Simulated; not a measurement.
## Structure relaxation of HgO

Method: DFT PBE, scalar-relativistic, plane waves, PAW. Cutoff 420 eV, Γ-centred k mesh, Gaussian smearing, no spin polarisation in the final step.

The start is a database structure of HgO, space group P3_221 (No. 154).

```
Hg O
1.0
     3.74731    0.00000    0.00000
    -1.87365    3.24526    0.00000
     0.00000    0.00000    8.89903
Hg O
3 3
Direct
  0.76533 0.76533 0.00000
  0.23467 0.00000 0.66667
  0.00000 0.23467 0.33333
  0.44493 0.44493 0.50000
  0.55507 0.00000 0.16667
  0.00000 0.55507 0.83333
```

Steps on the 12×12×4 mesh (6 atoms). 7 of 8 steps are shown, and the free energy counts from the last. Trial steps that were taken back and renewals of the plane-wave basis can be among the rows.

```tsv
step	ΔF (meV/atom)	V (Å³/atom)	P (GPa)	largest force component (eV/Å)
1	7.8	18.04	-1.54	0.329
2	3.3	18.18	-0.52	0.185
3	3.0	18.93	0.07	0.064
4	2.0	18.70	-0.01	0.013
6	0.1	18.68	0.15	0.006
7	0.3	18.82	0.02	0.002
8	0.0	18.82	0.04	0.002
```

A final relaxation ran on a 12×12×4 mesh. The relaxed crystal, P3_221 (No. 154):

```
Hg O
1.0
     3.80425    0.00000    0.00000
    -1.90213    3.29458    0.00000
     0.00000    0.00000    9.00887
Hg O
3 3
Direct
  0.79158 0.79158 0.00000
  0.20842 0.00000 0.66667
  0.00000 0.20842 0.33333
  0.41557 0.41557 0.50000
  0.58443 0.00000 0.16667
  0.00000 0.58443 0.83333
```

For HgO, the volume per atom is 18.8 Å³. The density is 9.6 g/cm³ and the energy over the elements is -0.316 eV/atom. The gap on the 12×12×4 mesh is 1.62 eV.

The zero of energy is the elements' standard structures at the same level (O₂ as a molecule); no fitted shifts are applied.

The final run used a 12×12×4 mesh on its 6-atom cell and 0.02 eV smearing. No dispersion correction is applied, so the spacing between layers, chains or molecules is poorly fixed, and with it the volume and density. Spin–orbit coupling is left out.

A structure relaxed within its symmetry needn't be a true minimum.

Cost: 2 runs of about 1.8 core-minutes in all, on Intel Xeon 6975P-C (Granite Rapids) (shared hosts).